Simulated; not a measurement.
# Stress against strain in HfPt

```
CELL_PARAMETERS angstrom
3.23000 0.00000 0.00000
0.00000 3.23000 0.00000
0.00000 0.00000 3.23000
ATOMIC_POSITIONS crystal
Hf 0.00000 0.00000 0.00000
Pt 0.50000 0.50000 0.50000
```

Atoms are numbered in the order listed.

The geometry is COD entry 1522741, unchecked; take it as a test cell.

Spin–orbit coupling is left out, though it moves levels of the heavy atoms by tenths of an eV or more.

These are results of DFT, PBEsol, all-electron LAPW, scalar-relativistic, not measurements.

Sampling and basis: a Γ-centred 11×11×11 k mesh, Fermi–Dirac smearing of 0.03 eV, basis error target 1 meV/atom, no spin polarisation.

The strain is applied along the Cartesian axes of the cell as listed (the other components stay zero). Fractional coordinates are held (clamped ions).

σ is the change of stress from the unstrained cell, whose pressure is 13.09 GPa (positive in compression); in σ tension is positive, so slopes are stress–strain coefficients at that pressure. In a metal the k mesh adds noise.

Only quantities that a quadratic follows smoothly over the whole series are listed; rougher ones are left out.

```
εxx = εyy  σzz (GPa)  σxx (GPa)
  -0.0200     -10.85     -10.48
  -0.0100      -5.31      -4.93
   0.0000       0.00       0.00
   0.0200       8.96       9.15
```

(1) Fit the series and read off the stiffness at zero strain.

(2) One run, at εxx = εyy = 0.0100, is withheld. Predict its row.

## Answers

(1) Least-squares fits y = p0 + p1 x + p2 x² to the rows give σzz (GPa): p1 = 496, p2 = -2300; σxx (GPa): p1 = 490, p2 = -1800. So 2 C12 = 496 GPa and C11 + C12 = 490 GPa.

(2) The fits give 4.68, 4.78; the run gave 4.84, 4.60.

Timing: 5 timed runs behind this (inputs of 2 atoms) needed 27 to 46 s of wall time each (median 41 s), on one thread of Intel Xeon 6975P-C (Granite Rapids). Launch command: `dft run input.yaml --threads 1 --pin off --max-ram 3072MiB --backend cpu --events-out ev --progress --plain --runs-dir out`. The hosts were shared with other jobs. The program was a development build.
